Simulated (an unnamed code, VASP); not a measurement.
## Si55C53 (Si_C1): VASP beside the unnamed code

One calculation is typed for both programs; each brings its own data sets. How far apart do they land? The cell is taken from a series of runs on this material, whose earlier steps may have relaxed, scaled, displaced or heated it; both programs get it as it stands.

Method: plane waves, with VASP 6.6.1 beside it; r2SCAN, in the unnamed code.

### 1. Set-up

The cell holds 108 atoms: 55 Si and 53 C. Cell: a = 9.236 Å, b = 9.236 Å, c = 15.108 Å, α = 90.0°, β = 90.0°, γ = 120.0°. It derives from SiC (SiC (P6_3mc)). Nearest the centre at fractional (0.556, 0.444, 0.542): Si31 at 0.04 Å, Si48 at 2.11 Å, Si54 at 2.13 Å, Si29 at 2.15 Å, Si27 at 2.19 Å, C101 at 3.11 Å, C107 at 3.12 Å, C78 at 3.13 Å.

### 2. VASP: single point, r2SCAN

A single point takes one fixed geometry, so differences don't come from the geometry; what else differs is listed under the comparison.

Lines of VASP's logs that name or quote its potential files are left out.

The input, INCAR:

```
SYSTEM = Si55C53
PREC = Accurate
ENCUT = 580
EDIFF = 1E-06
NELM = 120
ISMEAR = -1
SIGMA = 0.01
LREAL = Auto
ALGO = Normal
METAGGA = R2SCAN
LASPH = .TRUE.
NBANDS = 296
LORBIT = 11
LWAVE = .FALSE.
LCHARG = .FALSE.
ISIF = 2
ISYM = 0
GGA_COMPAT = .FALSE.
EFERMI = MIDGAP
LMIXTAU = .TRUE.
KPAR = 4
```

The input, POSCAR:

```
Si55C53
1.0
    9.2359949282      0.0000000000      0.0000000000
   -4.6179974641      7.9986062370      0.0000000000
    0.0000000000      0.0000000000     15.1078644027
Si C
55 53
Direct
    0.1148436711      0.2222567421      0.8329233887
    0.2170642914      0.1092284633      0.3306561026
    0.2233808648      0.1103182748      0.6676665587
[... 1 atom line left out ...]
    0.9980387598      0.9996374145      0.4995085966
[... 2 atom lines left out ...]
    0.2172551392      0.4437774686      0.3308165626
    0.2227078433      0.4452330814      0.6668658760
[... 1 atom line left out ...]
    0.9987305990      0.3336471173      0.4999089715
[... 5 atom lines left out ...]
    0.9979077318      0.6660525535      0.4996769795
[... 1 atom line left out ...]
    0.4458663902      0.2196607072      0.8361997888
    0.5516494293      0.1085978071      0.3310206613
    0.5554888912      0.1109912072      0.6670862949
[... 1 atom line left out ...]
    0.3309769345      0.9992058525      0.4995922170
[... 1 atom line left out ...]
    0.4465007847      0.5569390862      0.8361259673
    0.5516270920      0.4441724517      0.3336258632
    0.5565738049      0.4442124861      0.6864395569
[... 1 atom line left out ...]
    0.3024973493      0.3181639380      0.4938112477
[... 1 atom line left out ...]
    0.5532808770      0.4441074082      0.5440170317
[... 1 atom line left out ...]
    0.5517155863      0.7780980115      0.3308533416
    0.5557254814      0.7782071300      0.6668925113
[... 1 atom line left out ...]
    0.3316212012      0.6661591740      0.4993817446
[... 5 atom lines left out ...]
    0.6640281597      0.9991582451      0.4999875781
[... 1 atom line left out ...]
    0.7834290685      0.5572490579      0.8360686319
    0.8867201501      0.4437340829      0.3310470942
    0.8894265352      0.4448344950      0.6670769139
[... 1 atom line left out ...]
    0.6781190678      0.3190347705      0.4939738370
[... 2 atom lines left out ...]
    0.8864336855      0.7787883018      0.3307068733
    0.8903479609      0.7772823935      0.6677429364
[... 1 atom line left out ...]
    0.6795023101      0.6947422733      0.4939106206
[... 3 atom lines left out ...]
    0.1123506470      0.2222371756      0.7079544887
[... 1 atom line left out ...]
    0.2159402742      0.1050219528      0.5422203435
[... 5 atom lines left out ...]
    0.2160588996      0.4445207850      0.5418491538
[... 2 atom lines left out ...]
    0.9948244400      0.6658903701      0.3739347133
[... 5 atom lines left out ...]
    0.3290048641      0.0000380735      0.3738866329
    0.4427068294      0.2163085443      0.7132822092
[... 1 atom line left out ...]
    0.5528435937      0.1047455346      0.5417916332
[... 2 atom lines left out ...]
    0.3243398671      0.3302110253      0.3702969148
    0.4426135356      0.5585509939      0.7129378755
[... 3 atom lines left out ...]
    0.3290840110      0.6657166357      0.3739947743
[... 2 atom lines left out ...]
    0.5538652341      0.7822115619      0.5419731153
[... 3 atom lines left out ...]
    0.7787383730      0.2222703233      0.7084996596
[... 4 atom lines left out ...]
    0.6644169791      0.3303357725      0.3703166667
    0.7846109840      0.5583577668      0.7131198823
[... 1 atom line left out ...]
    0.8926052016      0.4442923637      0.5418032933
[... 2 atom lines left out ...]
    0.6650020227      0.6709002234      0.3703849442
    0.7786961150      0.8886197414      0.7080328341
[... 1 atom line left out ...]
    0.8931374885      0.7821578714      0.5423698155
    0.7784683369      0.8889439882      0.0421269916
```

The input, KPOINTS:

```
Points of the shifted mesh
8
Reciprocal
 0.2500000000  0.2500000000  0.2500000000 1
 0.2500000000  0.2500000000  0.7500000000 1
 0.2500000000  0.7500000000  0.2500000000 1
 0.2500000000  0.7500000000  0.7500000000 1
 0.7500000000  0.2500000000  0.2500000000 1
 0.7500000000  0.2500000000  0.7500000000 1
 0.7500000000  0.7500000000  0.2500000000 1
 0.7500000000  0.7500000000  0.7500000000 1
```

The projector-augmented-wave data sets are Si and C (PBE family, release 64).

Started as:

```console
$ mpirun -np 8 vasp_std
```

Numbers of over 12 decimals in the logs are rounded to 6 here.

Log:

```text
[banner, memory and clock lines left out]
running    8 mpi-ranks, on    1 nodes
[...]
|                                                                             |
|           W    W    AA    RRRRR   N    N  II  N    N   GGGG   !!!           |
|           W    W   A  A   R    R  NN   N  II  NN   N  G    G  !!!           |
|           W    W  A    A  R    R  N N  N  II  N N  N  G       !!!           |
|           W WW W  AAAAAA  RRRRR   N  N N  II  N  N N  G  GGG   !            |
|           WW  WW  A    A  R   R   N   NN  II  N   NN  G    G                |
|           W    W  A    A  R    R  N    N  II  N    N   GGGG   !!!           |
|                                                                             |
|     For optimal performance we recommend to set                             |
|       NCORE = 2 up to number-of-cores-per-socket                            |
|     NCORE specifies how many cores store one orbital (NPAR=cpu/NCORE).      |
|     This setting can greatly improve the performance of VASP for DFT.       |
[...]
|               ----> ADVICE to this user running VASP <----                  |
|                                                                             |
|     You enforced a specific xc type in the INCAR file but a different       |
|     [... a line on the potential file left out ...]
|     I HOPE YOU KNOW WHAT YOU ARE DOING!                                     |
|                                                                             |

 LDA part: xc-table for (None), standard interpolation
 POSCAR, INCAR and KPOINTS ok, starting setup
[...]
entering main loop
       N       E                     dE             d eps       ncg     rms          rms(c)
DAV:   1     0.119926155963E+04    0.11993E+04   -0.21724E+05  4736   0.149E+03
DAV:   2    -0.103249822884E+04   -0.22318E+04   -0.20959E+04  5744   0.253E+02
DAV:   3    -0.119488181629E+04   -0.16238E+03   -0.16049E+03  5824   0.627E+01
DAV:   4    -0.119854549000E+04   -0.36637E+01   -0.36465E+01  5728   0.103E+01
[...]
DAV:  25    -0.103803770536E+04    0.19354E-05   -0.17477E-06  3184   0.312E-03    0.253E-02
DAV:  26    -0.103803770725E+04   -0.18916E-05   -0.45231E-06  4424   0.382E-03    0.132E-02
DAV:  27    -0.103803770768E+04   -0.42489E-06   -0.46684E-07  2752   0.207E-03
   1 F= -.10380377E+04 E0= -.10380377E+04  d E =0.000000E+00
```

From OUTCAR (step 2):

```text
  FREE ENERGIE OF THE ION-ELECTRON SYSTEM (eV)
  ---------------------------------------------------
  free  energy   TOTEN  =     -1038.0377076792 eV

  energy  without entropy=    -1038.0377076792  energy(sigma->0) =    -1038.03770768
```

The run ends at a pressure of 2.87 GPa, with forces up to 0.50 eV/Å.

### 3. The unnamed code: single point, r2SCAN

The unnamed code runs on its PAW soft_1 files.

The same cell, functional, mesh and smearing now go to the unnamed code.

The input, input.yaml:

```yaml
crystal:
  checkpoint: "../qm2.relax.run"
  host: checkpoint
basis:
  ecutwfc: 500
  xc_grid: 2
hamiltonian:
  xc: r2scan
  pseudopotentials: { kind: paw, paw: { folder: soft_1 } }
kpoints:
  mp_grid: { grid: [2, 2, 2], shift: [0.5, 0.5, 0.5] }
scf:
  occupations: { method: fermi_dirac, width: 0.01 }
  max_iter: 100
output:
  forces: true
  eigenvalues: true
  charged_corrections: { defect_position: [0.555556, 0.444444, 0.541528] }
checkpoint:
  read: "../qm2.relax.run"
  write: "../qm2.point_neutral.run"
  compress: false
  write_wavefunctions: false
  write_every: 100000
```

Started as:

```console
$ dft run input.yaml --threads 8 --pin off --max-ram 15073MiB --backend cpu --events-out ev --progress --plain --runs-dir out
```

Log:

```text
checkpoint.read: the saved state was converged at a total charge of -2 e, and this run's is 0 e: a saved density that it takes is scaled to its electron count
crystal.checkpoint: the structure is that of <dir>, a `relax` run, at its step 9: its result, under r2scan at a charge of -2 e; 108 atoms read, 0 with a starting moment; this deck's charge is 0 e; crystal.structure_sha256 for this input is
Engine: dft, aarch64-unknown-linux-gnu
Pseudopotentials: kind: paw
Pseudopotential: Si, paw, valence charge 4, recommended cutoff 500 eV (meta_gga), soft_1/Si.paw
Pseudopotential: C, paw, valence charge 4, recommended cutoff 500 eV (meta_gga), soft_1/C.paw
Functional definition: r2SCAN
  parameter k0 = 0.174
  parameter k1 = 0.065
  parameter a1 = 4.9479
  exchange = r2scan_x(k0 = k0, k1 = k1, a1 = a1)
  correlation = r2scan_c
Crystal: 108 atoms, lattice volume = 1116.095 Å³
Basis set: ecut = 500 eV, 28399 PW (Γ), exchange–correlation on 144×144×240 points (8 copies of the dense FFT grid, shifted against one another)
Bands: 324, of which v1, the nominal top of the filled ones, is band 216 counted from 1 (215 counted from 0)
Symmetry: 1 space group operations
Space group: P1 (ITA 1), of the structure as read, at distance tolerance 1.0e-4 Å
k-points: 4 of 8 (time reversal used)
Non-local potential: Si, projectors of the file, l = 0: 2, l = 1: 2, l = 2: 1
Non-local potential: C, projectors of the file, l = 0: 2, l = 1: 2, l = 2: 1
PAW form: soft (Blöchl's): semilocal exchange-correlation on the pseudo side does not see the compensation charge
PAW frozen core: Si, regenerated for the run's functional (the file was generated under x = pbe(κ = 0.804, μ = 0.219515), c = pbe(β = 0.066725))
PAW frozen core: C, regenerated for the run's functional (the file was generated under x = pbe(κ = 0.804, μ = 0.219515), c = pbe(β = 0.066725))
PAW one-centre angular grid: Si, 302 points (default); XC on 160 Gauss nodes
PAW one-centre angular grid: C, 302 points (default); XC on 219 of its mesh's 2255 points in the sphere
Initial density: read from a saved state, or passed on in memory by an earlier SCF of this step, an earlier step, the calling program or the single point that the run made first
Initial wavefunctions: pseudopotential atomic-orbital guess
Functional: x = r2scan, c = r2scan; τ floored in thin density (d = 2e-4 eV/Å³)
iter 1 solved again at ethr=1.25e-4 eV; its pass at ethr=3.10e-3 eV (dr2=5.40e-1 eV) is discarded
SCF iter   1: F=—  HF=-48514.798412 eV  |F-HF|=—  |Δ(HF+E_count)|=         —  Δρ=6.13e-3  dr2=5.34e-1  dr2_τ=1.40e-2  ethr=1.25e-4  ⟨swp⟩=6.8  Hψ=8891  notcnv=0
preconditioner: auto → Resta (q_TF=auto, 2.329 Å⁻¹)  ε∞=4.3  [insulator: Δε(μ)=2.014 eV  Ē_g=12.740 eV  σ=0.010 eV  W_gap=1.00  n_scr=244 (ndim 8)  ℏωp=23.1 eV  f_vac=0.000  D(μ)=0.00/eV (n_scr^D=0)  ε∞_Penn≈4.3]
SCF iter   2: F=—  HF=-48514.668129 eV  |F-HF|=—  |Δ(HF+E_count)|=   1.30e-1  Δρ=2.57e-3  dr2=8.23e-2  dr2_τ=4.91e-3  ethr=1.24e-4  ⟨swp⟩=4.8  Hψ=2465  notcnv=0
SCF iter   3: F=—  HF=-48514.674910 eV  |F-HF|=—  |Δ(HF+E_count)|=   6.78e-3  Δρ=9.17e-4  dr2=8.95e-3  dr2_τ=2.15e-4  ethr=1.91e-5  ⟨swp⟩=6.8  Hψ=2949  notcnv=0
SCF iter   4: F=—  HF=-48514.677101 eV  |F-HF|=—  |Δ(HF+E_count)|=   2.19e-3  Δρ=1.05e-4  dr2=9.53e-5  dr2_τ=4.66e-6  ethr=2.07e-6  ⟨swp⟩=3.0  Hψ=2592  notcnv=0
SCF iter   5: F=—  HF=-48514.676679 eV  |F-HF|=—  |Δ(HF+E_count)|=   4.22e-4  Δρ=2.38e-5  dr2=7.64e-6  dr2_τ=5.20e-7  ethr=2.21e-8  ⟨swp⟩=2.0  Hψ=1944  notcnv=0
SCF iter   6: F=—  HF=-48514.676680 eV  |F-HF|=—  |Δ(HF+E_count)|=   1.33e-6  Δρ=5.88e-6  dr2=4.38e-7  dr2_τ=4.81e-8  ethr=1.77e-9  ⟨swp⟩=2.0  Hψ=1948  notcnv=0
SCF iter   7: F=-48514.676680 eV  HF=-48514.676680 eV  |F-HF|=7.49e-9  |Δ(HF+E_count)|=   4.16e-8  Δρ=1.45e-6  dr2=2.65e-8  dr2_τ=2.84e-9  ethr=2.31e-11  ⟨swp⟩=10.0  Hψ=5731  notcnv=0
SCF 1 converged in 7 iterations: F = -48514.676680 eV  dr2 = 2.65e-8
  greatest PAW one-centre occupation: 0.681 electrons in one spin orbital (limit 2), on the Si atom at site 58 (counted from 0), in its partial waves of l = 0
SCF converged after 7 iterations
Free energy (F): -48514.676680 eV
Harris-Foulkes:  -48514.676680 eV  (|F-HF|=7.49e-9)
Internal energy: -48514.676680 eV  (E = F + TS)
E sigma→0 (E₀):  -48514.676680 eV
Fermi energy:    11.071657 eV
--- Per-component energies (eV) ---
  E_band       = 1413.993776
  E_kinetic    = 7204.845878
  E_local      = -5107.376549  (includes V_loc(G=0)·N_el)
  E_nonlocal   = 2384.878283
  E_hartree    = 1751.608486
  E_xc         = -5494.846863
  E_vxc        = -6363.481821  (∫ρ·V_xc dr)
  E_paw        = -33895.475275  (= ΣΔE_a)
  E_vpaw       = -503.019978  (= ΣTr[D̂ρ^β])
  E_aug_tail   = 0.000812  (compensation charges beyond the density's cutoff)
  E_vtau       = 294.930622  (kinetic-family band-sum trace: ∫τ·v_τ [+ j·A + Jᵃ·Aᵃ] dr)
  E_ewald      = -15352.794616
[...]
k-point 2: bands = [... 212 lower, 9.3240, 9.4705, 9.6912, 10.0395, 12.0996, 12.2170, 12.6939, 12.7469, ... 104 higher]
  k-point 3: bands = [... 212 lower, 9.3189, 9.5028, 9.6666, 10.0450, 12.1019, 12.2107, 12.6908, 12.7352, ... 104 higher]
```

It took 90 s on 8 threads of Arm Neoverse V1, shared host; peak memory 8.1 GiB.

### 4. Side by side

Known differences besides the potentials themselves: VASP keeps PBE cores, the unnamed code makes them for the functional; the cutoff is 500 eV in the unnamed code and 580 eV in VASP (PREC = Accurate, projectors in real space). Total energies have different zeros and are not compared.

Both answers:

| quantity | unnamed code | VASP | difference |
| --- | --- | --- | --- |
| gap on the k mesh (eV) | 2.055 | 2.064 | -0.010 |

Forces on 9 of the 108 atoms, those with the largest forces and the largest differences (eV/Å; atoms numbered as in POSCAR):

| atom | unnamed code x, y, z | VASP x, y, z |
| --- | --- | --- |
| Si5 | 0.318, -0.193, 0.251 | 0.319, -0.195, 0.255 |
| Si13 | 0.232, -0.128, 0.313 | 0.232, -0.125, 0.312 |
| Si19 | 0.196, -0.213, 0.282 | 0.195, -0.213, 0.280 |
| Si27 | -0.073, 0.052, -0.463 | -0.073, 0.055, -0.496 |
| Si29 | 0.319, 0.122, 0.090 | 0.347, 0.137, 0.108 |
| Si44 | 0.282, -0.034, 0.294 | 0.283, -0.031, 0.292 |
| Si48 | -0.072, 0.036, -0.007 | -0.099, 0.047, 0.012 |
| Si54 | 0.031, -0.280, 0.112 | 0.030, -0.312, 0.132 |
| C97 | -0.332, 0.078, -0.214 | -0.333, 0.079, -0.212 |

The forces differ by 4.6 meV/Å r.m.s., which is 3.9 % of the r.m.s. force of 0.119 eV/Å (both taken over all components). A gap on the mesh is an upper bound, since the band edges may lie between its points.

### 5. Results

```yaml
r_m_s_force_difference_single_point_r2scan: 4.6 meV/Å
```

What this shows: The r.m.s. force difference is 4.6 meV/Å (single point, r2SCAN), within the 12 meV/Å picked in this series as the mark of a large difference. How closely two codes agree says nothing of how well the functional describes the real material.

[Lines on the potential files, build, host, timing and source positions are cut from VASP's logs without a mark.]

[Logs are printed without paths, hosts, clocks, repeated set-up lines and the standing remarks that a program may print on its own settings, such as how far it seeks lower states.]

[Hosts, paths, dates, database ids (printed as entryN), source tags and the programs' standing remarks are cut or masked in the printed files.]

[VASP runs that did not converge can be left out without a line of their own.]
